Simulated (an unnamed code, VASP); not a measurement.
**Ag2O: VASP beside the unnamed code**

The input INCAR:

```
PREC = Accurate
ENCUT = 520
EDIFF = 1E-6
ISMEAR = -1
SIGMA = 0.05
LREAL = False
LASPH = True
NELM = 60
ALGO = Normal
ISIF = 2
LWAVE = False
LCHARG = False
LMAXMIX = 4
METAGGA = R2SCAN
LMIXTAU = True
```

Contents of KPOINTS:

```
regular mesh
0
Gamma
  5 5 5
```

POSCAR

```
Ag2O
1.0
    4.7180000000      0.0000000000      0.0000000000
    0.0000000000      4.7180000000      0.0000000000
    0.0000000000      0.0000000000      4.7180000000
Ag O
4 2
Direct
    0.7500000000      0.2500000000      0.7500000000
    0.7500000000      0.7500000000      0.2500000000
    0.2500000000      0.7500000000      0.7500000000
    0.2500000000      0.2500000000      0.2500000000
    0.5000000000      0.5000000000      0.5000000000
    0.0000000000      0.0000000000      0.0000000000
```

The input KPOINTS_OPT:

```
path GXMGRX,MR
15
line-mode
reciprocal
 0.0000000000  0.0000000000  0.0000000000  G
 0.0000000000  0.5000000000  0.0000000000  X

 0.0000000000  0.5000000000  0.0000000000  X
 0.5000000000  0.5000000000  0.0000000000  M

 0.5000000000  0.5000000000  0.0000000000  M
 0.0000000000  0.0000000000  0.0000000000  G

 0.0000000000  0.0000000000  0.0000000000  G
 0.5000000000  0.5000000000  0.5000000000  R

 0.5000000000  0.5000000000  0.5000000000  R
 0.0000000000  0.5000000000  0.0000000000  X

 0.5000000000  0.5000000000  0.0000000000  M
 0.5000000000  0.5000000000  0.5000000000  R
```

File input.yaml:

```yaml
crystal:
  lattice:
    - [4.718, 0.0, 0.0]
    - [0.0, 4.718, 0.0]
    - [0.0, 0.0, 4.718]
  atoms:
    - { symbol: Ag, position: [0.75, 0.25, 0.75] }
    - { symbol: Ag, position: [0.75, 0.75, 0.25] }
    - { symbol: Ag, position: [0.25, 0.75, 0.75] }
    - { symbol: Ag, position: [0.25, 0.25, 0.25] }
    - { symbol: O, position: [0.5, 0.5, 0.5] }
    - { symbol: O, position: [0.0, 0.0, 0.0] }
hamiltonian:
  xc: r2scan
  pseudopotentials: { kind: paw }
kpoints:
  mp_grid: { grid: [5, 5, 5] }
  band_path:
    path:
      - [[0.0, 0.0, 0.0], [0.0, 0.5, 0.0], [0.5, 0.5, 0.0], [0.0, 0.0, 0.0], [0.5, 0.5, 0.5], [0.0, 0.5, 0.0]]
      - [[0.5, 0.5, 0.0], [0.5, 0.5, 0.5]]
    npoints: 14
scf:
  occupations: { method: fermi_dirac, width: 0.05 }
  n_extra_bands: 15
output:
  forces: true
  stress: true
  eigenvalues: true
  fatbands: true
```

Alike in both runs: task band structure; functional r2SCAN; k mesh 5 × 5 × 5; occupations fermi-dirac, width 0.05 eV; no spin polarisation.

|  | VASP | unnamed code |
| --- | --- | --- |
| version | VASP 6.6.1 | unnamed code |
| potentials or method | VASP PAW PBE potentials, release 64 (Ag, O) | unnamed-code PAW |
| plane-wave cutoff (eV) | 520 | 500 |
| valence electrons in the cell | 56 | 88 |

The unnamed code gave:

- gap on the k mesh at the Fermi level (eV): 0.28
- least direct gap on the mesh (eV): 0.28
- gap along the band path (eV): 0.28
- pressure (GPa): 2.2

Question: Estimate VASP's values.

Answer: gap on the k mesh at the Fermi level (eV): 0.27; least direct gap on the mesh (eV): 0.27; gap along the band path (eV): 0.27; pressure (GPa): 2.1.

The two sets of potentials don't hold the same shells in valence.

Caveats: the PAW data sets were made with another functional, which shifts forces and pressure a little (VASP); the PAW data sets come from PBE, with cores solved anew for the run's functional, which leaves a small shift of forces and pressure (unnamed code). r2SCAN opens gaps a little over a GGA but as a rule still falls short of measured ones.

Run times:

- unnamed code: 22 s of wall time on 2 threads of an Arm Neoverse V1, started by `dft run input.yaml --threads 2 --pin off --max-ram 5632MiB --backend cpu --events-out ev --progress --plain --runs-dir out`.

Each time is that of a single run on a host shared with other jobs, which can slow it. A run may also have computed things that aren't shown. The unnamed code was a development build. These times show the scale of the cost.
